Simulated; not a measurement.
# Calculated ²⁵Mg NMR of the central transition for Li4Ca2MgSi2N6

Cell: a computed structure from the Materials Project (it need not be an observed phase).

Space group C2/m (No. 12); a = 5.9285, b = 9.8262, c = 5.6435 Å, β = 94.94°.

```
site  Wyckoff  site symmetry       x       y       z
  Li       8j              1  0.6611  0.3290  0.6247
  Ca       4g              2  0.5000  0.8220  0.0000
  Mg       2a            2/m  0.0000  0.0000  0.0000
  Si       4i              m  0.3217  0.0000  0.3670
 N10       4i              m  0.6221  0.0000  0.3131
 N12       8j              1  0.1780  0.8554  0.2521
```

One atom of each set is listed; the run and its k-mesh use a cell of 15 atoms with edges of 5.74, 5.74, 5.64 Å.

All values are calculated (DFT, PBE, plane waves and PAW (field gradients read without the response of the frozen cores, which leaves them typically 4 to 6 % off), scalar-relativistic, 420 eV cutoff, Γ-centred 6×6×5 k-points, Fermi–Dirac smearing 0.02 eV), not measured.

²⁵Mg has I = 5/2 and Q = 199.4 mb (Pyykkö 2018); at 14.1 T its Larmor frequency is ν₀ = 36.8 MHz. Only the quadrupole interaction is simulated: positions count from each site's isotropic chemical shift, and shift anisotropy, dipolar and J coupling are left out.

Simulated pattern of one Mg site (static powder, Gaussian broadening 20 kHz):

| offset (kHz) | height |
| --- | --- |
| -305.3 | 0 |
| -289.8 | 7 |
| -274.3 | 37 |
| -258.7 | 56 |
| -243.2 | 62 |
| -227.7 | 69 |
| -212.2 | 82 |
| -196.6 | 100 |
| -181.1 | 88 |
| -165.6 | 71 |
| -150.1 | 63 |
| -134.6 | 58 |
| -119.0 | 55 |
| -103.5 | 52 |
| -88.0 | 51 |
| -72.5 | 50 |
| -57.0 | 49 |
| -41.4 | 48 |
| -25.9 | 48 |
| -10.4 | 47 |
| 5.1 | 42 |
| 20.6 | 39 |
| 36.2 | 41 |
| 51.7 | 44 |
| 67.2 | 48 |
| 82.7 | 55 |
| 98.2 | 70 |
| 113.8 | 94 |
| 129.3 | 79 |
| 144.8 | 42 |
| 160.3 | 7 |
| 175.8 | 0 |

Problem. Which |C_Q| and η does the pattern imply?

Solution. The pattern spans 428 kHz before broadening and its centre of gravity is at -71.7 kHz, which fixes P_Q; the places of the horns and steps fix η. That gives P_Q = 21.0 MHz, |C_Q| = 20.9 MHz and η = 0.18. The sign of C_Q can't be read from the pattern.

Timing: the run behind this (15 atoms in its input) took 37 s of wall time on one thread of Arm Neoverse V2. Launch command: `dft run input.yaml --threads 1 --pin off --max-ram 2560MiB --backend cpu --events-out ev --progress --plain --runs-dir out`. The host was shared, and the program was a development build.
